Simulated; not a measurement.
## NiO2: single point with PBE

Crystal: NiO2.

```
CELL_PARAMETERS angstrom
1.40213 0.80952 6.97429
-1.40213 0.80952 6.97429
0.00000 -1.61904 6.97429
ATOMIC_POSITIONS crystal
Ni 0.00000 0.00000 0.00000
O 0.37879 0.37879 0.37879
O 0.62121 0.62121 0.62121
```

The cell comes from a database or a generator and needn't be the stable form of this composition.

```yaml
Program: an electronic-structure code
Task: single point
Functional: PBE
Potentials_or_basis: built-in PAW
Cutoff: "420 eV (not typed: the program's choice for these potentials)"
k_mesh: 11 × 11 × 11
Occupations: gaussian, width 0.03 eV
Spin: collinear spin, ferromagnetic start
Starting_moments: "[1.0, 0.0, 0.0] μB"
```

```json
{
  "Pressure": "0.9 GPa",
  "Largest force": "0.029 eV/Å",
  "Band gap on the k mesh": "1.32 eV, indirect (least direct gap 1.58 eV)",
  "Net moment": "0.00 μB per cell",
  "Absolute moment": "0.00 μB per cell"
}
```

Forces in eV/Å, atoms in the order of the input:
```
Ni   0.000  0.000  0.000
O    0.000  0.000 -0.029
O    0.000  0.000  0.029
```

Stress tensor (GPa, compression positive):
```
 1.39  0.00  0.00
 0.00  1.39  0.00
 0.00  0.00 -0.21
```

Levels at points of the mesh, in eV from the valence-band top:
Spin up:
```tsv
k point	band 11	band 12	band 13	band 14	band 15	band 16	band 17	band 18	band 19	band 20
(0.00, 0.00, 0.00)	-1.92	-1.17	-0.87	-0.87	-0.10	2.43	2.43	6.91	10.42	10.54
```
Spin down:
```csv
k point,band 11,band 12,band 13,band 14,band 15,band 16,band 17,band 18,band 19,band 20
"(0.00, 0.00, 0.00)",-1.92,-1.17,-0.87,-0.87,-0.10,2.43,2.43,6.91,10.42,10.54
```

It took 18 s on 2 threads of Arm Neoverse V1, on a shared host, peak memory 0.48 GiB.

Caveat: odd divisions of the mesh miss points on the zone boundary, where band edges often lie, so the gap on the mesh can be too wide; the pressure holds a Pulay correction of +0.6 GPa for the finite cutoff; the starting moments weren't kept. A k mesh can miss the band edges.
